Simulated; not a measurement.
A first try at an equation of state with a fit of Cu, space group Cmcm, using the program's Python interface.

The cells in order, each with its output:

```python
import dft as az
from ase.eos import EquationOfState
from ase.units import GPa
import numpy as np

XC = "PBEsol"
CUTOFF = 420
SMEARING_WIDTH = 0.1
KGRID = (12, 12, 12)
```

```python
vectors0 = np.array([
    [1.218464, -3.976378, 0.0],
    [1.218464, 3.976378, 0.0],
    [0.0, 0.0, 2.475496],
])
sites = [
    ("Cu", [0.133867, 0.866133, 0.25]),
    ("Cu", [0.866133, 0.133867, 0.75]),
]
```

```python
def on_lattice(cell):
    crystal = az.Crystal(lattice=az.Lattice.of(cell))
    for symbol, position in sites:
        crystal = crystal.atom(symbol, position)
    return crystal
```

```python
volumes, energies = [], []
for scale in np.linspace(0.9, 1.1, 9):
    cell = vectors0 * scale ** (1 / 3)
    setup = (
        on_lattice(cell).calculation()
        .functional(XC)
        .pseudopotentials("paw")
        .basis(CUTOFF)
        .occupations(az.OccupationsMethod.FERMI_DIRAC, width=SMEARING_WIDTH)
        .scf(conv_thr=100)
        .kpoints(*KGRID)
    )
    r = setup.run(threads=1).report
    volumes.append(abs(np.linalg.det(cell)) / len(sites))
    energies.append(r["free_energy_ev"] / len(sites))
    print(f"V = {volumes[-1]:8.4f} A^3/atom  F = {energies[-1]:.5f} eV/atom")

eos = EquationOfState(volumes, energies, eos="vinet")
v0, e0, bulk = eos.fit()
print(f"V0 = {v0:.4f} A^3/atom, E0 = {e0:.5f} eV/atom, B = {bulk / GPa:.1f} GPa")
eos.plot("eos.png")
```

    Traceback (most recent call last):
      File "<cell 4>", line 10, in <module>
        .scf(conv_thr=100)
         ~~~^^^^^^^^^^^^^^
    TypeError: ScfStep.scf() got an unexpected keyword argument 'conv_thr'

Find the fault and give the corrected session.

The fault: the step has no keyword conv_thr; its name for that setting is tolerance, and without it the default holds. Mended:

```diff
--- before
+++ after
@@
 SMEARING_WIDTH = 0.1
+TOLERANCE = 1e-10
 KGRID = (12, 12, 12)
@@
         .occupations(az.OccupationsMethod.FERMI_DIRAC, width=SMEARING_WIDTH)
-        .scf(conv_thr=100)
+        .scf(tolerance=TOLERANCE)
         .kpoints(*KGRID)
```

Notebook, run cell by cell (the value of a cell's last expression is shown):

**Cell 1**
```python
import dft as az
from ase.eos import EquationOfState
from ase.units import GPa
import numpy as np

XC = "PBEsol"
CUTOFF = 420
SMEARING_WIDTH = 0.1
TOLERANCE = 1e-10
KGRID = (12, 12, 12)
```

**Cell 2**
```python
vectors0 = np.array([
    [1.218464, -3.976378, 0.0],
    [1.218464, 3.976378, 0.0],
    [0.0, 0.0, 2.475496],
])
sites = [
    ("Cu", [0.133867, 0.866133, 0.25]),
    ("Cu", [0.866133, 0.133867, 0.75]),
]
```

**Cell 3**
```python
def on_lattice(cell):
    crystal = az.Crystal(lattice=az.Lattice.of(cell))
    for symbol, position in sites:
        crystal = crystal.atom(symbol, position)
    return crystal
```

**Cell 4**
```python
volumes, energies = [], []
for scale in np.linspace(0.9, 1.1, 9):
    cell = vectors0 * scale ** (1 / 3)
    setup = (
        on_lattice(cell).calculation()
        .functional(XC)
        .pseudopotentials("paw")
        .basis(CUTOFF)
        .occupations(az.OccupationsMethod.FERMI_DIRAC, width=SMEARING_WIDTH)
        .scf(tolerance=TOLERANCE)
        .kpoints(*KGRID)
    )
    r = setup.run(threads=1).report
    volumes.append(abs(np.linalg.det(cell)) / len(sites))
    energies.append(r["free_energy_ev"] / len(sites))
    print(f"V = {volumes[-1]:8.4f} A^3/atom  F = {energies[-1]:.5f} eV/atom")

eos = EquationOfState(volumes, energies, eos="vinet")
v0, e0, bulk = eos.fit()
print(f"V0 = {v0:.4f} A^3/atom, E0 = {e0:.5f} eV/atom, B = {bulk / GPa:.1f} GPa")
eos.plot("eos.png")
```
Output:
```text
V =  10.7946 A^3/atom  F = -6588.55988 eV/atom
V =  11.0944 A^3/atom  F = -6588.58851 eV/atom
V =  11.3943 A^3/atom  F = -6588.60642 eV/atom
V =  11.6941 A^3/atom  F = -6588.61511 eV/atom
V =  11.9940 A^3/atom  F = -6588.61587 eV/atom
V =  12.2938 A^3/atom  F = -6588.60981 eV/atom
V =  12.5937 A^3/atom  F = -6588.59790 eV/atom
V =  12.8935 A^3/atom  F = -6588.58096 eV/atom
V =  13.1934 A^3/atom  F = -6588.55971 eV/atom
V0 = 11.8735 A^3/atom, E0 = -6588.61645 eV/atom, B = 153.2 GPa
<Axes: title={'center': 'vinet: E: -6588.616 eV, V: 11.873 Å$^3$, B: 153.181 GPa'}, xlabel='volume [Å$^3$]', ylabel='energy [eV]'>
```

Notes:
- Total energies depend on the potentials; only differences at equal settings carry meaning.
- Shape and fractional positions are held along the curve, so the bulk modulus is an upper value where they are free to relax.
- For a metal this k-point mesh is coarse: on a finer one energies can move by several to tens of meV an atom and pressures by half a GPa or more, differences at one mesh by less.
- This isn't the structure that Cu takes at ambient conditions.
- It ran for 77 s on 1 thread of Arm Neoverse V1 (shared host), peak memory 0.47 GiB.
